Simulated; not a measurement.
## NbRh under changes of volume

One of the cells (15.383 Å³/atom); the others are scaled copies at fixed shape and fractional positions:

```
CELL_PARAMETERS angstrom
2.84200 0.00000 0.00000
0.00000 2.84200 0.00000
0.00000 0.00000 3.80900
ATOMIC_POSITIONS crystal
Rh 0.50000 0.50000 0.50000
Nb 0.00000 0.00000 0.00000
```

| Item | Value |
| --- | --- |
| Program | unnamed code |
| Functional | HSE06 |
| Potentials or basis | built-in PAW |
| Cutoff | 420 eV (not typed: the program's choice for these potentials) |
| k mesh | 6 × 6 × 4 |
| Occupations | fermi-dirac, width 0.05 eV |
| Spin | no spin polarisation |

```tsv
volume (Å³/atom)	energy over the lowest point (meV/atom)	pressure (GPa)
14.460	56.16	19.3
14.767	?	?
15.075	7.43	6.6
15.383	0.00	1.3
15.690	2.37	-3.5
15.998	13.45	-7.8
16.306	32.33	-11.7
```

**Question.** What does the run at 14.767 Å³/atom give?

**Answer.** Energy over the lowest point 25.71 meV/atom; pressure 12.6 GPa.

Worked out: A Birch-Murnaghan fit of order 3 (a polynomial in V^(-2/3)) to the other rows has its minimum at 15.46 Å³/atom with B0 = V·E''(V) = 248 GPa and B' = 4.6 at fixed shape and positions, which overstates the stiffness. It gives 25.74 meV/atom at 14.767 Å³/atom, against the run's 25.71, and -dE/dV = 12.6 GPa, against 12.6.

Energies are extrapolated to zero smearing.

Caveats: all runs use coarse meshes; the PAW data sets come from PBE, with cores solved anew for the run's functional, which leaves a small shift of forces and pressure; the thresholds are loose for stress.

Timing: 7 timed runs behind this (HSE06 single point; inputs of 2 atoms) took 17 to 26 s of wall time each (median 22 s), on one NVIDIA H100 GPU, with 2 threads of AMD EPYC 7R13 (Zen 3). The hosts were shared, and the program was a development build.
